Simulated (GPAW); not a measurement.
Here is a GPAW 26.7.0 calculation.

run.py

```python
from ase import Atoms
from ase.calculators.mixing import SumCalculator
from ase.filters import FrechetCellFilter
from ase.io import write
from ase.optimize import BFGS
from dftd4.ase import DFTD4
from gpaw import GPAW, PW, setup_paths

setup_paths.insert(0, '.')

atoms = Atoms(['Fe', 'Si', 'Si'],
              cell=[[2.684, 0.0, 0.0],
                    [0.0, 2.684, 0.0],
                    [0.0, 0.0, 5.128]],
              scaled_positions=[[0.0, 0.0, 0.0],
                                [0.5, 0.5, 0.73],
                                [0.5, 0.5, 0.27]],
              pbc=True)
atoms.set_initial_magnetic_moments([3.0, 0.0, 0.0])

calc = GPAW(mode=PW(600),
            xc='PBEsol',
            kpts={'size': (7, 7, 4), 'gamma': True},
            occupations={'name': 'fermi-dirac', 'width': 0.05},
            nbands=19,
            convergence={'density': 1e-05, 'forces': 0.0001},
            maxiter=150,
            txt='gpaw.txt')
atoms.calc = SumCalculator([calc, DFTD4(method='pbesol')])
opt = BFGS(FrechetCellFilter(atoms), trajectory='relax.traj', logfile='-')
done = opt.run(fmax=0.02, steps=60)
calc.write('gs.gpw')
write('result.traj', atoms)
print('Converged:', done)
print('Cell:', atoms.cell.cellpar().round(4))
print('Volume:', round(atoms.get_volume(), 4))
print(atoms.get_scaled_positions().round(5))
```

Potentials or basis: PAW data sets generated in the run's folder for this functional, pw.

The run is started by

```sh
$ gpaw-setup -f PBEsol Fe Si
$ OMP_NUM_THREADS=1 python run.py
```

(1) Estimate the relaxed cell.

(2) Estimate the space group after relaxing (to 0.05 Å).

Answers

(1) a = 2.676 Å, b = 2.676 Å, c = 5.091 Å, α = 90.00°, β = 90.00°, γ = 90.00°.

(2) P4/mmm (No. 123).

Caveat: each step starts from the last one's moments, so a moment once lost doesn't come back; the real-space grid changes only in steps as the cell moves.

Timing: the PBEsol+D4 cell relaxation behind this (3 atoms in its input) took 2.6 min of wall time on one thread of Arm Neoverse V1. The host was shared, so the time is rough.
